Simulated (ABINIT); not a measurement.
Here is an ABINIT 10.8.3 (patched build) calculation.

File run.abi:

```
ndtset 7
getwfk -1
scalecart1 3*0.9795861087
scalecart2 3*0.9864848297
scalecart3 3*0.9932883884
scalecart4 3*1.0000000000
scalecart5 3*1.0066227096
scalecart6 3*1.0131594038
scalecart7 3*1.0196128224

pp_dirpath "./"
pseudos "Y.GGA_PBE-JTH.xml, N.GGA_PBE-JTH.xml"

acell 3.7448276137 3.7448276137 3.7448276137 Angstrom
rprim
     0.0000000000     0.7071067812     0.7071067812
     0.7071067812     0.0000000000     0.7071067812
     0.7071067812     0.7071067812     0.0000000000
ntypat 2
znucl 39 7
natom 2
typat 1 2
xred
     0.0000000000     0.0000000000     0.0000000000
     0.2500000000     0.2500000000     0.2500000000

ecut 31.0
pawecutdg 53.0

kptopt 1
ngkpt 9 9 9
nshiftk 1
shiftk 0.0 0.0 0.0

ixc -497498
usekden 1
pawxcdev 0

nband 12
occopt 3
tsmear 0.05 eV

nstep 100
tolvrs 1.0e-7

iomode 3
prtwf 1
prtden 0
prteig 0
prtebands 0
enunit 1
```

Potentials or basis: JTH PAW PBE v2.0.

Command:

```sh
$ abinit run.abi > log 2>&1
```

Q: Predict the equilibrium volume.

A: 18.45 Å³/atom (rough: see the caveat).

Q: Estimate the bulk modulus.

A: 114 GPa (rough).

Energy against volume, from the lowest point:
| volume (Å³/atom) | energy (meV/atom) |
| --- | --- |
| 17.453 | 17.50 |
| 17.825 | 9.25 |
| 18.196 | 3.22 |
| 18.567 | 0.00 |
| 18.939 | 5.62 |
| 19.310 | 18.71 |
| 19.681 | 32.89 |

Caveat: pressures at fixed basis lie under the slope of the energies; the fit is doubtful: noisy points or a state that changes with volume; the PAW data sets were made with another functional, which shifts forces and pressure a little.

Time and hardware: the r2SCAN equation of state behind this (2 atoms in its input) took 25 min (wall time) on one thread of Intel Xeon at 2.5 GHz (Skylake/Cascade Lake). The host was shared with other jobs, which can slow a run.
